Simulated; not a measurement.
**Mn4N (Pm-3m): equation of state**

An exercise on one series of results from a longer session: the logs are not shown, and one member is left open.

Method: DFT PBE, scalar-relativistic, plane waves, PAW.

Spin polarisation is switched off on purpose; where the compound carries moments, volume, stiffness and gap are then not the real material's.

### The starting structure

It takes space group Pm-3m (No. 221, cubic). Conventional cell: a = 3.689 Å, b = 3.689 Å, c = 3.689 Å, α = 90.00°, β = 90.00°, γ = 90.00°. Around Mn (site symmetry m-3m) lie 12 Mn at 2.61 Å. Mn (site symmetry 4/mmm) is surrounded by 2 N at 1.84 Å. Around N (site symmetry m-3m) lie 6 Mn at 1.84 Å.

Coordinates:

```
CELL_PARAMETERS angstrom
3.68889 0.00000 0.00000
0.00000 3.68889 0.00000
0.00000 0.00000 3.68889
ATOMIC_POSITIONS crystal
Mn 0.00000 0.00000 0.00000
Mn 0.50000 0.50000 0.00000
Mn 0.50000 0.00000 0.50000
Mn 0.00000 0.50000 0.50000
N 0.50000 0.50000 0.50000
```

An earlier run at PBE left this cell at 10.040 Å³/atom and 0.10 GPa (10×10×10 mesh).

Volume factors to run: 0.980, 1.020, 0.960, 1.040.

Set-up of the first run:

File input.yaml:

```yaml
crystal:
  lattice:
    - [3.6641289869, 0.0, 0.0]
    - [0.0, 3.6641289869, 0.0]
    - [0.0, 0.0, 3.6641289869]
  atoms:
    - { symbol: Mn, position: [0.0, 0.0, 0.0] }
    - { symbol: Mn, position: [0.5, 0.5, 0.0] }
    - { symbol: Mn, position: [0.5, 0.0, 0.5] }
    - { symbol: Mn, position: [0.0, 0.5, 0.5] }
    - { symbol: "N", position: [0.5, 0.5, 0.5] }
basis:
  ecutwfc: 420
  ecutrho_ratio: 4
kpoints:
  mp_grid: { grid: [10, 10, 10] }
hamiltonian:
  xc: pbe
scf:
  occupations: { method: gaussian, width: 0.05 }
output:
  forces: true
  stress: true
  eigenvalues: true
```

On the command line:

```sh
$ dft run input.yaml --threads 1 --pin off --max-ram 2560MiB --backend cpu --events-out ev --progress --plain --runs-dir out
```

Among the steps run: Scaling the volume by 0.980; Volume × 1.020; At 0.960 of the relaxed volume; Scaling the volume by 1.040.

One table of the session follows, with a row left open; its other results are not shown here.

It belongs to the step «The fit». 

| volume (Å³/atom) | energy (meV/atom) | pressure (GPa) |
| --- | --- | --- |
| 9.638 | 15.88 | 13.08 |
| 9.839 | ? | ? |
| 10.040 | 0.00 | 0.10 |
| 10.240 | 3.40 | -5.40 |
| 10.441 | 13.35 | -10.33 |

Q: Estimate the row for volume (Å³/atom) = 9.839 from the others.

Worked estimate for «energy (meV/atom)». A straight line through the neighbours (9.638, 15.88) and (10.040, 0.00) gives 15.88 + (0.00 − 15.88) × (9.839 − 9.638) / (10.040 − 9.638) = 7.94; a parabola fitted to 3 rows on both sides gives 4.15.

As computed: energy (meV/atom): 3.87; pressure (GPa): 6.23. In «energy (meV/atom)» the line misses by +4.07 and the parabola by +0.28.

Cost: 5 of the runs behind this (inputs of 5 atoms) needed 12 s to 2 min of wall time each (median 12 s), on one thread of Arm Neoverse N1. The hosts were shared with other jobs. The program was a development build.
